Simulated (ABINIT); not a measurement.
A calculation with ABINIT 10.8.3 (patched build) of SiO2 (ASE script, structure from a P1 CIF):

File run.py:

```python
import json, os
import numpy as np
from ase.units import GPa
from ase.calculators.abinit import Abinit, AbinitProfile
from ase.io import read

atoms = read('SiO2.cif')

profile = AbinitProfile(command='mpirun --bind-to none -np 4 abinit', pp_paths=[os.path.abspath('pseudos')])
params = dict(
    pps='pawxml', xc='PBE',
    chksymtnons=0,
    tolsym=1e-06,
    ecut=625.8619,
    pawecutdg=1224.5124,
    pawxcdev=0,
    pawovlp=30,
    kptopt=1,
    ngkpt=[4, 6, 6],
    nshiftk=1,
    shiftk=[0.0, 0.0, 0.0],
    ixc=11,
    nband=40,
    occopt=3,
    tsmear=0.05,
    nstep=100,
    tolvrs=1e-09,
    prtwf=0,
    prtden=0,
)

atoms.calc = Abinit(profile=profile, directory='run', **params)
energy = atoms.get_potential_energy()
forces = atoms.get_forces()
stress = atoms.get_stress()
print(f'energy {energy:.6f} eV')
print('forces (eV/A)')
print(np.round(forces, 5))
print('stress (GPa, Voigt, tension positive)', np.round(stress / GPa, 4))
json.dump(dict(energy=energy, forces=forces.tolist(), stress=stress.tolist(), cell=atoms.cell.tolist(), frac=atoms.get_scaled_positions(wrap=False).tolist()), open('results.json', 'w'))
```

SiO2.cif

```cif
data_SiO2
_cell_length_a 8.27706003
_cell_length_b 5.05505988
_cell_length_c 5.05505988
_cell_angle_alpha 121.21385414
_cell_angle_beta 90.00000000
_cell_angle_gamma 90.00000000
_space_group_name_H-M_alt 'P1'
_space_group_name_Hall 'P 1'
_space_group_IT_number 1
loop_
_space_group_symop_operation_xyz
'x,y,z'
loop_
_atom_site_label
_atom_site_type_symbol
_atom_site_symmetry_multiplicity
_atom_site_Wyckoff_symbol
_atom_site_fract_x
_atom_site_fract_y
_atom_site_fract_z
_atom_site_occupancy
Si1 Si 1 a 0.0626709400 0.6597634300 0.3313265200 1
Si2 Si 1 a 0.5626709400 0.3313265200 0.6597634300 1
Si3 Si 1 a 0.4373290600 0.6597634300 0.3313265200 1
Si4 Si 1 a 0.9373290600 0.3313265200 0.6597634300 1
O1 O 1 a 0.9566802700 0.9680721200 0.5346744700 1
O2 O 1 a 0.5000000000 0.3965832200 0.3965832200 1
O3 O 1 a 0.0433197300 0.5346744700 0.9680721200 1
O4 O 1 a 0.7500000000 0.4263874800 0.7387680100 1
O5 O 1 a 0.4566802700 0.5346744700 0.9680721200 1
O6 O 1 a 0.2500000000 0.7387680100 0.4263874800 1
O7 O 1 a 0.5433197300 0.9680721200 0.5346744700 1
O8 O 1 a 0.0000000000 0.3965832200 0.3965832200 1
```

Potentials or basis: JTH PAW PBE v2.0.

Launch:

```console
$ python run.py
```

The cell comes from a database or a generator and needn't be the stable form of this composition.

Question: Write the same calculation in another form: native input, structure from a POSCAR.

Answer: As run:

Contents of run.abi:

```
# Pseudopotentials
pp_dirpath "./"
pseudos "Si.GGA_PBE-JTH.xml, O.GGA_PBE-JTH.xml"

# Structure
structure "poscar:POSCAR"
natom 12
chkprim 0
chksymtnons 0
tolsym 1.0e-6

# Plane-wave basis
ecut 625.861884 eV
pawecutdg 45.0
pawxcdev 0
pawovlp 30

# k points
kptopt 1
ngkpt 4 6 6
nshiftk 1
shiftk 0.0 0.0 0.0

# Exchange and correlation
ixc 11

# Bands and occupations
nband 40
occopt 3
tsmear 0.05 eV

# SCF cycle
nstep 100
tolvrs 1.0e-9

# Output
iomode 3
prtwf 0
prteig 0
prtebands 0
prtden 1
prtvha 1
prtvclmb 1
prtpot 1
```

Contents of POSCAR:

```
SiO2
1.0
    8.2770600300      0.0000000000      0.0000000000
    0.0000000000      4.4043379700      2.4810154021
    0.0000000000     -4.4043379700      2.4810154021
Si O
4 8
Direct
    0.0626709400      0.6597634300      0.3313265200  Si
    0.5626709400      0.3313265200      0.6597634300  Si
    0.4373290600      0.6597634300      0.3313265200  Si
    0.9373290600      0.3313265200      0.6597634300  Si
    0.9566802700      0.9680721200      0.5346744700  O
    0.5000000000      0.3965832200      0.3965832200  O
    0.0433197300      0.5346744700      0.9680721200  O
    0.7500000000      0.4263874800      0.7387680100  O
    0.4566802700      0.5346744700      0.9680721200  O
    0.2500000000      0.7387680100      0.4263874800  O
    0.5433197300      0.9680721200      0.5346744700  O
    0.0000000000      0.3965832200      0.3965832200  O
```

Potentials or basis: JTH PAW PBE v2.0.

Command:

```console
$ mpirun --bind-to none -np 4 abinit run.abi > log 2>&1
```

Both were run:

|  | ASE script, structure from a P1 CIF | native input, structure from a POSCAR |
| --- | --- | --- |
| Pressure | 2.8 GPa | 2.8 GPa |
| Largest force | 0.142 eV/Å | 0.142 eV/Å |
| Band gap on the k mesh | 5.79 eV, direct | 5.79 eV, direct |

Keys that steer only the numerical path or the files written may differ.

Caveat: the atomic spheres overlap.

Of two timed runs behind this (PBE single point; inputs of 12 atoms), the shorter took 3.4 min of wall time and the longer 3.5 min, on 4 MPI ranks of Arm Neoverse V1. The hosts were shared with other jobs.
